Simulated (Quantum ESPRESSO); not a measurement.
# InAg under changes of volume

One of the cells (20.797 Å³/atom); the others are scaled copies at fixed shape and fractional positions:

```xyz
2
Lattice="3.4648 0.0000 0.0000 0.0000 3.4648 0.0000 0.0000 0.0000 3.4648" Properties=species:S:1:pos:R:3 pbc="T T T"
In    1.7324    1.7324    1.7324
Ag    0.0000    0.0000    0.0000
```

The cell comes from a database or a generator and needn't be the stable form of this composition.

| Quantity | Value |
| --- | --- |
| Program | Quantum ESPRESSO 7.5 |
| Functional | PBE |
| Potentials or basis | SSSP 1.3 efficiency PBE |
| Cutoff | 816 eV |
| Density cutoff | 5987 eV |
| k mesh | 8 × 8 × 8 |
| Occupations | fermi-dirac, width 0.05 eV |
| Spin | no spin polarisation |

```csv
volume (Å³/atom),energy over the lowest point (meV/atom),pressure (GPa)
19.549,40.06,7.1
19.965,23.82,5.2
20.381,?,?
20.797,4.88,2.1
21.213,0.96,0.9
21.629,0.00,-0.2
22.045,1.66,-1.2
```

**Question.** What does the run at 20.381 Å³/atom give?

**Answer.** Energy over the lowest point 12.31 meV/atom; pressure 3.6 GPa.

Worked out: A Birch-Murnaghan fit of order 3 (a polynomial in V^(-2/3)) to the other rows has its minimum at 21.56 Å³/atom with B0 = V·E''(V) = 53 GPa and B' = 7.1. It gives 12.32 meV/atom at 20.381 Å³/atom, against the run's 12.31, and -dE/dV = 3.6 GPa, against 3.6.

Energies are extrapolated to zero smearing.

Run times: 7 timed runs behind this (PBE single point; inputs of 2 atoms) took 19 to 29 s of wall time each (median 28 s), on one thread of Arm Neoverse V2. Launch command: `OMP_NUM_THREADS=1 pw.x -in pw.in > pw.out`. The hosts were shared with other jobs, which can slow a run.
